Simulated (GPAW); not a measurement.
Runs of GPAW 26.7.0 on ZrSe2. The structure is trigonal, space group P-3m1 (No. 164). The conventional cell has a = 3.798 Å, b = 3.798 Å, c = 6.192 Å, α = 90.00°, β = 90.00°, γ = 120.00°. Zr (site symmetry -3m) is surrounded by 6 Se at 2.68 Å. Se (site symmetry 3m) is surrounded by 3 Zr at 2.68 Å. 

```tsv
task	level	potentials or basis	spin	cell	k mesh	smearing	band path	band points	spin axis theta (degrees)	spin axis phi (degrees)	soc after scf	gap on the mesh (eV)	pressure (GPa)	relaxed volume (Å³/atom)	largest force (eV/Å)
single point	PBE	GPAW PAW data sets (gpaw-data 1.2.1), pw	off	as given	8 × 8 × 5	gaussian 0.026 eV	-	-	-	-	-	0.41	1.7	-	0.26
band structure	LDA	the program's PAW data sets (release 1.2.1) made for this functional, pw	SOC, no magnetisation	as given	6 × 6 × 3	fermi-dirac 0.05 eV	GMKGALHA,LM,KH	100	90	0	second variation	0.22	-3.4	-	(a)
relaxation of cell and atoms	revPBE	the program's PAW data sets (release 1.2.1) made for this functional, pw	off	relaxed	8 × 8 × 5	fermi-dirac 0.05 eV	-	-	-	-	-	0.56	-0.1	33.13	0.04
single point	PBE	GPAW PAW data sets (gpaw-data 1.2.1), pw	off	as given	8 × 8 × 5	gaussian 0.024 eV	-	-	-	-	-	0.41	1.7	-	0.26
relaxation of cell and atoms	BLYP+D3(BJ)	PAW data sets generated in the run's folder for this functional, pw	off	relaxed	8 × 8 × 5	fermi-dirac 0.05 eV	-	-	-	-	-	none	0.1	23.98	0.01
relaxation of cell and atoms	revPBE+D4	the program's PAW data sets (release 1.2.1) made for this functional, pw	off	relaxed	8 × 8 × 5	fermi-dirac 0.05 eV	-	-	-	-	-	0.13	0.0	24.48	-
single point	PBE	GPAW PAW data sets (gpaw-data 1.2.1), pw	off	as given	8 × 8 × 5	gaussian 0.028 eV	-	-	-	-	-	0.41	1.7	-	0.26
relaxation of cell and atoms	PBE+D3(BJ)	GPAW PAW data sets (gpaw-data 1.2.1), pw	off	relaxed	8 × 8 × 5	fermi-dirac 0.05 eV	-	-	-	-	-	none	0.0	(b)	-
relaxation of cell and atoms	PBE+D4	GPAW PAW data sets (gpaw-data 1.2.1), pw	off	relaxed	6 × 6 × 3	fermi-dirac 0.05 eV	-	-	-	-	-	0.24	0.0	24.86	-
band structure	BLYP	PAW data sets generated in the run's folder for this functional, pw	off	as given	8 × 8 × 5	fermi-dirac 0.05 eV	GMKGALHA,LM,KH	100	-	-	-	0.47	5.3	-	0.41
single point	PBE	GPAW PAW data sets (gpaw-data 1.2.1), pw	off	as given	8 × 8 × 5	gaussian 0.025 eV	-	-	-	-	-	0.41	1.7	-	0.26
single point	PBE	GPAW PAW data sets (gpaw-data 1.2.1), pw	off	as given	8 × 8 × 5	gaussian 0.027 eV	-	-	-	-	-	0.41	1.7	-	0.26
```

Alike in all rows: cutoff (eV) 600.

Q: Fill in the values left out.

A: (a) 0.13; (b) 24.18.

Caveats: an odd mesh through Γ misses points on the zone boundary, where band edges often lie (some runs); this functional lacks dispersion, which binds the layers, so the pressure and a relaxed spacing across them are unreliable (some runs); the real-space grid changes only in steps as the cell moves (some runs); spin-orbit coupling was added after a scalar SCF, so levels and gaps hold it while energy, forces, pressure and moments don't (some runs); this program's spin-orbit splittings come out too wide for heavy elements (some runs); the mesh misses the band edges, which the band path finds closer together (some runs); the volume moved by over 15 % at a fixed basis, so the end points are rough (some runs).

A k mesh can miss the band edges, and rows without SOC leave out spin-orbit coupling on Se, Zr.

A gap of «none» marks a metal or a gap under the smearing width.

Time and hardware: 12 timed runs behind this (inputs of 3 atoms) took 35 s to 16 min of wall time each (median 2.5 min), on one thread of Arm Neoverse V1 or Intel Xeon Platinum 8488C (Sapphire Rapids). Among them: PBE single point (5 runs), 35 to 38 s each; LDA band structure, 2.2 min; BLYP+D3(BJ) cell relaxation, 5.3 min; PBE+D4 cell relaxation, 6.3 min; revPBE+D4 cell relaxation, 12 min; PBE+D3(BJ) cell relaxation, 16 min. The times give a sense of scale, and aren't a controlled comparison. The hosts were shared with other jobs.
